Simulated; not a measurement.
# LuBi under changes of volume

One of the cells (29.848 Å³/atom); the others are scaled copies at fixed shape and fractional positions:

```xyz
2
Lattice="0.0000 3.1020 3.1020 3.1020 0.0000 3.1020 3.1020 3.1020 0.0000" Properties=species:S:1:pos:R:3 pbc="T T T"
Bi    0.0000    0.0000    0.0000
Lu    3.1020    3.1020    3.1020
```

The cell comes from a database or a generator and needn't be the stable form of this composition.

```yaml
Program: an electronic-structure code
Functional: LDA
Potentials_or_basis: built-in PAW
Cutoff: "420 eV (not typed: the program's choice for these potentials)"
k_mesh: 8 × 8 × 8
Occupations: fermi-dirac, width 0.05 eV
Spin: no spin polarisation
```

```csv
volume (Å³/atom),energy over the lowest point (meV/atom),pressure (GPa)
28.057,0.00,-0.5
28.654,4.14,-1.8
29.251,12.84,-2.9
29.848,25.63,-4.0
30.445,42.11,-4.9
31.042,61.85,-5.7
31.639,?,?
```

Task: What does the run at 31.639 Å³/atom give?

Result: Energy over the lowest point 84.53 meV/atom; pressure -6.5 GPa.

Worked out: A Birch-Murnaghan fit of order 3 (a polynomial in V^(-2/3)) to the other rows has its minimum at 27.86 Å³/atom, just outside them, with B0 = V·E''(V) = 66 GPa and B' = 4.2. It gives 84.55 meV/atom at 31.639 Å³/atom, against the run's 84.53, and -dE/dV = -6.5 GPa, against -6.5.

Energies are extrapolated to zero smearing.

Caveats: the PAW data sets come from PBE, with cores solved anew for the run's functional, which leaves a small shift of forces and pressure.

Time and hardware: 7 timed runs behind this (LDA single point; inputs of 2 atoms) took 1.4 to 2.5 s of wall time each (median 2 s), on 2 threads of AMD EPYC 7R43 (Zen 3). Launch command: `dft run input.yaml --threads 2 --pin off --max-ram 5632MiB --backend cpu --events-out ev --progress --plain --runs-dir out`. The hosts were shared, and the program was a development build.
